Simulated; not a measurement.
## Ni: the effect of functional

Crystal: Ni.

```xyz
2
Lattice="2.4149 0.0000 0.0000 -1.2075 2.0914 0.0000 0.0000 0.0000 4.0178" Properties=species:S:1:pos:R:3 pbc="T T T"
Ni    1.2075    0.6971    3.0133
Ni    0.0000    1.3943    1.0044
```

This isn't the form of Ni at room conditions, which is fcc.

The cell isn't the ideal one: volume scaled by 0.96.

Alike in all runs:

* Program: an electronic-structure code
* Task: single point
* Potentials or basis: all-electron LAPW, scalar-relativistic
* Cutoff: 333 eV (chosen from the basis error)
* Basis error allowed: 0.001 eV/atom
* k mesh: 12 × 12 × 7
* Occupations: fermi-dirac, width 0.05 eV
* Spin: collinear spin, ferromagnetic start
* Starting moments: [1.0, 1.0] μB

```csv
functional,pressure (GPa),moment (μB)
LDA,?,?
PBEsol,6.5,1.26
r2SCAN,9.1,1.44
```

Task: What does the run with functional LDA give?

Result: Pressure -2.1 GPa; moment 1.19 μB.

Wall time of the runs with 2 atoms in the input: LDA single point, 17 s; PBEsol single point, 23 s; r2SCAN single point, 49 s. They ran on 2 threads of Arm Neoverse V1. This isn't a like-for-like benchmark. The hosts were shared, and the program was a development build.
